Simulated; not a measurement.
CdS with Mg replacing Cd: Gradients around a point defect

Defect: Mg replacing Cd, neutral cell, 32 atoms; a supercell of CdS (wurtzite type, P6_3mc) built from an entry of the Crystallography Open Database (COD), with all atoms left at the host's positions.

Space group P3m1 (No. 156); a = 8.3000, c = 13.4740 Å, γ = 120.00°.

| site | Wyckoff | site symmetry | x | y | z |
| --- | --- | --- | --- | --- | --- |
| Mg | 1a | 3m. | 0.0000 | 0.0000 | 0.0000 |
| Cd2 | 1a | 3m. | 0.0000 | 0.0000 | 0.5000 |
| Cd3 | 3d | .m. | 0.0000 | 0.5000 | 0.0000 |
| Cd4 | 3d | .m. | 0.0000 | 0.5000 | 0.5000 |
| Cd9 | 3d | .m. | 0.1667 | 0.8333 | 0.2500 |
| Cd10 | 3d | .m. | 0.1667 | 0.8333 | 0.7500 |
| Cd15 | 1c | 3m. | 0.6667 | 0.3333 | 0.2500 |
| Cd16 | 1c | 3m. | 0.6667 | 0.3333 | 0.7500 |
| S17 | 1a | 3m. | 0.0000 | 0.0000 | 0.1875 |
| S18 | 1a | 3m. | 0.0000 | 0.0000 | 0.6875 |
| S19 | 3d | .m. | 0.0000 | 0.5000 | 0.1875 |
| S20 | 3d | .m. | 0.0000 | 0.5000 | 0.6875 |
| S25 | 3d | .m. | 0.1667 | 0.8333 | 0.4375 |
| S26 | 3d | .m. | 0.1667 | 0.8333 | 0.9375 |
| S31 | 1c | 3m. | 0.6667 | 0.3333 | 0.4375 |
| S32 | 1c | 3m. | 0.6667 | 0.3333 | 0.9375 |

One atom of each set is listed.

Computed with an electronic-structure code: DFT, PBE, plane waves and PAW, scalar-relativistic, 420 eV cutoff, Γ-centred 3×3×2 k-points, Fermi–Dirac smearing 0.01 eV.

V_zz is the principal component of the electric field gradient with the largest magnitude, η = (V_xx − V_yy)/V_zz and C_Q = eQV_zz/h.

Moments used: Q(25Mg) = 199.4 mb; Q(33S) = -69.40 mb. A dash for C_Q marks nuclei without such a moment.

The last gradient column comes from a run on the pure host: its own cell of 4 atoms at the same lattice, PBE, 9×9×5 k-points, atoms as given. Small differences can come from the two k-meshes.

Problem. What gradients do the nuclei at and around the defect feel?

Solution. The run is not spin-polarised.

```
site  atoms alike  distance (Å)  to the next image (Å)  V_zz (10²¹ V/m²)     η  C_Q (MHz)  V_zz (η) in the pure host
  Mg            1          0.00                   8.30            -0.053  0.00     -0.254            Cd -0.38 (0.00)
 S17            1          2.53                   8.68             -2.80  0.00       4.70                0.11 (0.00)
 S26            3          2.54                   6.39             -2.95  0.05       4.95                0.11 (0.00)
 Cd9            3          4.13                   7.18             -0.40  0.04          –               -0.38 (0.00)
Cd10            3          4.13                   7.18             -0.37  0.07          –               -0.38 (0.00)
 Cd3            3          4.15                   4.15             -0.33  0.14          –               -0.38 (0.00)
 S31            1          7.60                   7.60              0.15  0.00     -0.245                0.11 (0.00)
 Cd4            3          7.91                   7.91             -0.37  0.01          –               -0.38 (0.00)
```

The nearest sites are listed, then the nearest (where missing) and the farthest of each element: 8 of 16 sites, with |V_zz| up to 0.37 on the others.

Against the pure host, among the host's own atoms, the gradient tensor moves most on S26 at 2.54 Å, by 2.91 along its most changed direction (V_zz from 0.11 to -2.95, now along another axis); on Cd4, the farthest listed (7.91 Å), it moves by 0.01. On S26 the largest value lies along another axis than in the host, so the two V_zz can't be compared directly. On S17 the defect's part outweighs the host's, and V_zz turns sign along the same axis.

The impurity has 4 S at 2.53–2.54 Å.

The defect repeats with the cell of 32 atoms, so it feels its images. Cd3, S31 and Cd4 lie about as near to a second image as to the first, so V_zz and η there (zeros too) aren't those beside a lone defect. Without spin–orbit coupling (the program notes it for Cd) the gradients can shift by some per cent, and by up to a factor of two, as the program warns. The neighbours have not yet relaxed around the defect (largest force 0.56 eV/Å), and relaxing can change the values around it severalfold.

Timing: of two timed runs behind this (inputs of 4 to 32 atoms), the shorter needed 26 s of wall time and the longer 46 s, on 1 to 4 threads of Arm Neoverse N1 or Arm Neoverse V2. Launch command of the longer: `dft run input.yaml --threads 4 --pin off --max-ram 8192MiB --backend cpu --events-out ev --progress --plain --runs-dir out`. The machines were shared, and the program was a development build.
